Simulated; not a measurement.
Pressure against volume: GdS

```
Gd S
1.0
     0.00000    2.79560    2.79560
     2.79560    0.00000    2.79560
     2.79560    2.79560    0.00000
Gd S
1 1
Cartesian
  0.0000 0.0000 0.0000
  2.7956 2.7956 2.7956
```

The cell is the one relaxed in the Materials Project (mp-510402), not relaxed further here; entries there can be hypothetical.

Where the f shell is localised, expect the real compound to differ from this run without U.

Other magnetic orders may lie lower; this is the state that the run reached.

No spin–orbit coupling, which matters for the heavy atoms here.

Methods: DFT, PBEsol, all-electron LAPW, scalar-relativistic; DFT, PBEsol, PAW with the program's default frozen-core files, scalar-relativistic.

For LAPW: a Γ-centred 10×10×10 k mesh, Fermi–Dirac smearing of 0.05 eV, basis error target 0.25 meV/atom, spin-polarised from start moments Gd1 7 μB. PAW takes a cutoff of 420 eV at this cell (files made with PBE, cores remade for this functional). The runs share mesh, smearing and spin set-up. Plane-wave (PAW) pressures include the program's estimate of the Pulay term.

The cell above is scaled evenly, with fractional coordinates and shape held.

```
V/V(cell)  V (Å³/atom)  P, LAPW (GPa)  P, PAW (GPa)  moment, LAPW (μB)
   0.9500       20.756           1.45          1.43               6.75
   0.9750       21.302          -0.99         -1.01               6.75
   1.0000       21.849          -3.10         -3.12               6.75
   1.0250       22.395          -4.93         -4.95               6.75
   1.0500       22.941          -6.51         -6.53               6.75
```

Problem. What do Birch–Murnaghan fits to the pressures give?

Solution. LAPW: V0 = 21.07 Å³/atom, B0 = 93 GPa, B0′ = 4.6; PAW: V0 = 21.07 Å³/atom, B0 = 93 GPa, B0′ = 4.6.

PAW's V0 lies -0.02 % from the all-electron value and its B0 0.1 %. Symmetry fixes shape and coordinates here, so this is the relaxed modulus.

Cost: 10 timed runs behind this (inputs of 2 atoms) took 8.1 to 71 s of wall time each (median 30 s), on one thread (processor not recorded). The program was a development build.
